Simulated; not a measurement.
TiSi: why energy differences converge before total energies

Theory: DFT r2SCAN, scalar-relativistic, plane waves, PAW.

```
CELL_PARAMETERS angstrom
3.79895 0.00000 0.00000
0.00000 1.80670 2.13948
0.00000 -1.80670 2.13948
ATOMIC_POSITIONS crystal
Ti 0.00000 0.04484 0.04484
Si 0.50000 0.55666 0.55666
```

The Γ-centred k-mesh is 12×16×16. The occupation rule is Gaussian smearing, 0.1 eV and the spin treatment is unpolarised.

A second cell has all atoms moved and the lattice slightly strained:

```yaml
crystal:
  lattice:
    - [3.80857, -0.00309, 0.00726]
    - [0.00262, 1.81996, 2.14759]
    - [0.00556, -1.77657, 2.11095]
  atoms:
    - { symbol: Ti, position: [0.02486, 0.00059, 0.04111] }
    - { symbol: Si, position: [0.48513, 0.58434, 0.57323] }
```

It ran on a 8×10×10 mesh, another than the first cell's, which shifts the difference by nearly the same amount at every cutoff. Both were run at several values of the cutoff; energies per atom at zero smearing, errors against the largest value (600 eV), which isn't proved converged itself.

```tsv
cutoff	error, first cell (meV)	error, second cell (meV)
200 eV	2744.78	2742.44
250 eV	481.87	481.60
300 eV	67.01	68.30
350 eV	7.90	7.98
500 eV	1.10	1.07
```

Task: At the largest value the second cell lies 81.43 meV/atom above the first. What is the error of that difference at each value, and where does each quantity come within 1 meV/atom?

Result: The error of the difference is the second cell's error less the first's:
```csv
cutoff,difference (meV),its error (meV)
200 eV,79.09,-2.34
250 eV,81.16,-0.27
300 eV,82.72,1.29
350 eV,81.51,0.08
500 eV,81.41,-0.02
```

No value below the largest brings the first cell's total energy within 1 meV/atom, while the difference is there from 350 eV on. Most of the error cancels, by a factor of about 102 in the median. A missing short wave mostly misdescribes the region near each nucleus, which both cells share; what doesn't cancel comes largely from the change of volume and bonding.

Timing: 12 timed runs behind this (r2SCAN single point; inputs of 2 atoms) needed 6.1 to 46 s of wall time each (median 15 s), on one thread of virtual AMD Turin (Zen 5). Launch command: `dft run input.yaml --threads 1 --pin off --max-ram 2560MiB --backend cpu --events-out ev --progress --plain --runs-dir out`. The hosts were shared, so the times are rough. The program was a development build.
